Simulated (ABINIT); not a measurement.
Runs of ABINIT 10.8.3 (patched build) on TaS2. It takes space group P6_3/mmc (No. 194, hexagonal). The conventional cell has a = 3.339 Å, b = 3.339 Å, c = 12.551 Å, α = 90.00°, β = 90.00°, γ = 120.00°. Around Ta (site symmetry -6m2) lie 6 S at 2.47 Å. S (site symmetry 3m) is surrounded by 3 Ta at 2.47 Å. The cell is a database's computed one.

```tsv
level	potentials or basis	k mesh	mesh quality	gap on the mesh (eV)	pressure (GPa)	largest force (eV/Å)
LDA	JTH PAW LDA v2.0	5 × 5 × 2	coarse	none	(c)	(a)
PBEsol	JTH PAW PBE v2.0	5 × 5 × 2	coarse	none	-2.9	0.10
LDA	JTH PAW LDA v2.0	7 × 7 × 2	not flagged	none	(d)	0.27
PBEsol	JTH PAW PBE v2.0	7 × 7 × 2	not flagged	none	-2.8	0.03
PBE	JTH PAW PBE v2.0	7 × 7 × 2	not flagged	none	1.3	0.21
PBE	JTH PAW PBE v2.0	5 × 5 × 2	coarse	none	1.1	(b)
```

Alike in all rows: task single point; no spin polarisation; cell as given; cutoff (eV) 544; smearing fermi-dirac 0.05 eV.

Problem. Fill in the values left out.

Solution. (a) 0.34; (b) 0.14; (c) -5.9; (d) -5.7.

Caveats: some runs use coarse meshes; this functional lacks dispersion, which binds the layers, so the pressure and a relaxed spacing across them are unreliable (some runs); the PAW data sets were made with another functional, which shifts forces and pressure a little (some runs).

A k mesh can miss the band edges, and the runs leave out spin-orbit coupling on Ta.

A gap of «none» marks a metal or a gap under the smearing width.

Wall times with 6 atoms in the input: LDA single point (2 runs), 43 to 70 s each; PBE single point (2 runs), 54 to 82 s each; PBEsol single point (2 runs), 68 to 84 s each. They ran on one thread of Arm Neoverse V2. Launch command: `abinit run.abi > log 2>&1`. Each time covers all that its run computed. The hosts were shared with other jobs, which can slow a run.
